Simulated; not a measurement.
## SnI4, one structure, two calculations

Cell: an entry of the Crystallography Open Database (COD), ions relaxed with PBE at fixed cell.

Space group Pa-3 (No. 205); a = 12.2600 Å.

| site | Wyckoff | site symmetry | x | y | z |
| --- | --- | --- | --- | --- | --- |
| Sn | 8c | .3. | 0.1292 | 0.1292 | 0.1292 |
| I9 | 8c | .3. | 0.2565 | 0.2565 | 0.2565 |
| I17 | 24d | 1 | 0.0051 | 0.9991 | 0.2577 |

One atom of each set is listed.

First run. All values are calculated (DFT, PBE, plane waves and PAW, scalar-relativistic, 420 eV cutoff, Γ-centred 3×3×3 k-points, Fermi–Dirac smearing 0.02 eV), not measured.

```json
{"site": "Sn", "V_zz (10²¹ V/m²)": "-0.43", "η": "0.00"}
{"site": "I9", "V_zz (10²¹ V/m²)": "86.7", "η": "0.00"}
{"site": "I17", "V_zz (10²¹ V/m²)": "84.9", "η": "0.01"}
```

Second run. The same atoms and settings, except that the functional is r2SCAN and the cutoff is 500 eV.

(1) Given the first result, estimate the second.

Results:

(1) 

| site | V_zz | η | change of V_zz |
| --- | --- | --- | --- |
| Sn | -0.42 | 0.00 | +0.01 |
| I9 | 85.2 | 0.00 | -1.53 |
| I17 | 83.8 | 0.01 | -1.12 |

The largest change of V_zz is on I9, from 86.7 to 85.2. In per cent, |V_zz| changes by -2 to -1 on I (all sites that start above 0.5). Isomer shifts (Sn against SnO₂, from the density at the nucleus and a line fitted to measured compounds for each functional; the lines scatter by about 0.1 mm/s, so smaller changes between functionals mean little): Sn 1.60 → 1.59 mm/s.

Without spin–orbit coupling the gradients at and beside I can be off by some per cent, at some sites by more.
For the second run: With these PAW files V_zz is typically within 2 to 3 % of all-electron values, but misses above 10 % occur on I, Sn.

Of two timed runs behind this (inputs of 40 atoms), the shorter needed 3.1 min of wall time and the longer 5.7 min, on 4 threads of Intel Xeon Platinum 8259CL (Skylake/Cascade Lake). Launch command: `dft run input.yaml --threads 4 --pin off --max-ram 10240MiB --backend cpu --events-out ev --progress --plain --runs-dir out`. The hosts were shared, and the program was a development build.
